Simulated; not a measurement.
**AgPd: checking dH/dP = V**

Method: DFT r2SCAN, scalar-relativistic, plane waves, PAW. Settings: 500 eV cutoff, 18×18×18 k-mesh, Gaussian smearing of 0.10 eV, no spin polarisation.

Starting point, cell and atoms relaxed:

```yaml
crystal:
  lattice:
    - [1.41241, 0.81546, 4.61717]
    - [-1.41241, 0.81546, 4.61717]
    - [0.00000, -1.63091, 4.61717]
  atoms:
    - { symbol: Ag, position: [0.00000, 0.00000, 0.00000] }
    - { symbol: Pd, position: [0.50000, 0.50000, 0.50000] }
```

Cell and atoms were relaxed at each target pressure within the start's symmetry (R-3m), at zero temperature; other phases can be more stable under pressure. H = E + PV with P the target; E is the free energy at the smearing used, whose derivative the pressure is, per atom and counted from zero pressure.

| P (GPa) | V (Å³/atom) | E − E0 (meV) | H − H0 (meV) |
| --- | --- | --- | --- |
| 0 | 15.954 | 0.0 | 0.0 |
| 3 | 15.641 | 2.9 | 295.7 |
| 8 | 15.189 | 18.1 | 776.6 |
| 15 | 14.672 | 54.8 | 1428.5 |
| 30 | 13.835 | 170.2 | 2760.7 |
| 60 | 12.722 | 474.7 | 5239.0 |

Question: Thermodynamics gives dH/dP = V along a relaxed path. Integrate V over P by the trapezoid rule and compare with the computed enthalpies.

Answer: With 1 eV/Å³ = 160.22 GPa, each step adds the mean volume times ΔP / 160.22:
| P (GPa) | ∫V dP (meV) | H − H0 (meV) | difference (meV) |
| --- | --- | --- | --- |
| 3 | 295.8 | 295.7 | 0.1 |
| 8 | 776.9 | 776.6 | 0.3 |
| 15 | 1429.2 | 1428.5 | 0.7 |
| 30 | 2763.6 | 2760.7 | 2.9 |
| 60 | 5250.0 | 5239.0 | 11.0 |

V(P) curves upward, so the trapezoid rule runs high; integrating a smooth curve through the same points puts that excess at about 10.9 meV at 60 GPa, against the 11.0 meV found.

Question: At 60 GPa, how much of the enthalpy change is stored energy and how much is the PV term?

Answer: E rises by 475 meV/atom and PV is 60 × 12.722 / 160.22 = 4764 meV/atom, so PV makes 91 % of ΔH. So between rival structures at high pressure a small difference in volume can outweigh the difference in energy: 1 % of this volume is worth 47.6 meV/atom at this pressure.

Question: What bulk modulus do the lowest pressures give?

Answer: From the pressures that the runs reached, -3.01 GPa (16.322 Å³) and 2.99 GPa (15.641 Å³), B = −ΔP/Δln V = 6.00 / 0.0427 = 141 GPa, a mean over that range.

Time and hardware: 7 of the runs behind this (inputs of 2 atoms) took 68 to 91 s of wall time each (median 81 s), on one thread (processor not recorded). Of these: r2SCAN cell relaxation, 82 s. The program was a development build.
